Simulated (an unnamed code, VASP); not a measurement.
One calculation of NaHF2, two programs

```
Na F H
1.0
     1.72534    0.99613    4.55257
    -1.72534    0.99613    4.55257
     0.00000   -1.99225    4.55257
Na F H
1 2 1
Direct
  0.00000 0.00000 0.00000
  0.58240 0.58240 0.58240
  0.41760 0.41760 0.41760
  0.50000 0.50000 0.50000
```

Change from the starting cell: volume scaled by 0.98.

Alike in both runs: task single point; functional PBE; k mesh 9 × 9 × 9; occupations fermi-dirac, width 0.05 eV; no spin polarisation.

|  | VASP | unnamed code |
| --- | --- | --- |
| version | VASP 6.6.1 | unnamed code |
| potentials or method | VASP PAW PBE potentials, release 64 (Na_pv, F, H) | unnamed-code PAW |
| plane-wave cutoff (eV) | 520 | 420 |
| valence electrons in the cell | 22 | 24 |

The unnamed code gave:

- gap on the k mesh at the Fermi level (eV): 7.05
- least direct gap on the mesh (eV): 7.17
- pressure (GPa): 3.2
- largest component of the traceless stress (GPa): 2.71
- rms of the force components (eV/Å): 0.191

What did VASP give for the same quantities?

gap on the k mesh at the Fermi level (eV): 7.03; least direct gap on the mesh (eV): 7.16; pressure (GPa): 3.1; largest component of the traceless stress (GPa): 3.14; rms of the force components (eV/Å): 0.218.

Atom by atom the forces differ by 0.026 eV/Å (rms over components). The two sets of potentials don't hold the same shells in valence.

Caveats: an odd mesh through Γ misses points on the zone boundary, where band edges often lie (VASP); odd divisions of the mesh miss points on the zone boundary, where band edges often lie, so the gap on the mesh can be too wide (unnamed code); the pressure holds a Pulay correction of +0.5 GPa for the finite cutoff (unnamed code).

Cost of the runs:

- unnamed code: 1.8 s of wall time on 2 threads of an Intel Xeon at 2.7 GHz, started by `dft run input.yaml --threads 2 --pin off --max-ram 5120MiB --backend cpu --events-out ev --progress --plain --runs-dir out`.

Each time is that of a single run on a shared host, so it is rough. A time includes anything else that the run computed. The unnamed code was a development build. These times show the scale of the cost.
